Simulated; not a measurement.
# W

```xyz
1
Lattice="-1.5852 1.5852 1.5852 1.5852 -1.5852 1.5852 1.5852 1.5852 -1.5852" Properties=species:S:1:pos:R:3 pbc="T T T"
W     0.0000    0.0000    0.0000
```

Conventional cell: a = 3.170 Å, b = 3.170 Å, c = 3.170 Å, α = 90.00°, β = 90.00°, γ = 90.00°. W (atom 1) is surrounded by 8 W at 2.75 Å.

The cell is the one relaxed in the Materials Project (mp-91), not relaxed further here; entries there can be hypothetical.

No spin–orbit coupling, which matters for the heavy atoms here.

These are results of an electronic-structure code, DFT, r2SCAN, all-electron LAPW, scalar-relativistic, not measurements.

Settings: a Γ-centred 16×16×16 k mesh, Fermi–Dirac smearing of 0.03 eV, basis error target 1 meV/atom, no spin polarisation.

| Item | Value |
| --- | --- |
| Pressure at this cell | -5.1 kbar |
| Band gap | none: bands cross the Fermi level, a metal |
| Density of states at the Fermi level (0.2 eV bin) | 0.36 states/eV per cell |
| Volume per atom | 15.93 Å³ |

The run behind this needed 14 s of wall time on one thread (processor not recorded). The program was a development build.
